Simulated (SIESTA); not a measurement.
CuPd under changes of volume

One of the cells (13.408 Å³/atom); the others are scaled copies at fixed shape and fractional positions:

```
Pd Cu
1.0
     1.35458    0.78207    4.21895
    -1.35458    0.78207    4.21895
     0.00000   -1.56413    4.21895
Pd Cu
1 1
Direct
  0.50000 0.50000 0.50000
  0.00000 0.00000 0.00000
```

The cell comes from a database or a generator and needn't be the stable form of this composition.

| Quantity | Value |
| --- | --- |
| Program | SIESTA 5.4.2 |
| Functional | LDA |
| Potentials or basis | PseudoDojo 0.4 standard (LDA files) |
| Basis | DZP (energy shift 0.003 Ry; two zetas on semicore shells) |
| Grid cutoff | 800 Ry |
| Energy shift | 0.003 Ry |
| k mesh | 11 × 11 × 11 |
| Occupations | fermi-dirac, width 0.05 eV |
| Spin | no spin polarisation |

| volume (Å³/atom) | energy over the lowest point (meV/atom) | pressure (GPa) |
| --- | --- | --- |
| 12.604 | ? | ? |
| 12.872 | 0.00 | -2.1 |
| 13.140 | 6.82 | -5.9 |
| 13.408 | 19.72 | -9.3 |
| 13.676 | 37.90 | -12.2 |
| 13.945 | 60.67 | -14.8 |
| 14.213 | 87.48 | -17.1 |

Q: What does the run at 12.604 Å³/atom give?

A: Energy over the lowest point 0.09 meV/atom; pressure 2.3 GPa.

Worked out: A Birch-Murnaghan fit of order 3 (a polynomial in V^(-2/3)) to the other rows has its minimum at 12.74 Å³/atom, just outside them, with B0 = V·E''(V) = 210 GPa and B' = 5.4 at fixed shape and positions, which overstates the stiffness. It gives 0.06 meV/atom at 12.604 Å³/atom, against the run's 0.09, and -dE/dV = 2.3 GPa, against 2.3.

Energies are extrapolated to zero smearing.

Caveats: short orbitals over semicore shells can move pressures by several GPa; the basis of atomic orbitals isn't converged, which shifts pressures, moduli and gaps.

Time and hardware: 7 timed runs behind this (LDA single point; inputs of 2 atoms) took 2.4 to 2.8 min of wall time each (median 2.5 min), on one thread of Arm Neoverse V2. Launch command of the longest: `siesta CuPd.fdf > CuPd.out 2>&1`. The hosts were shared with other jobs, which can slow a run.
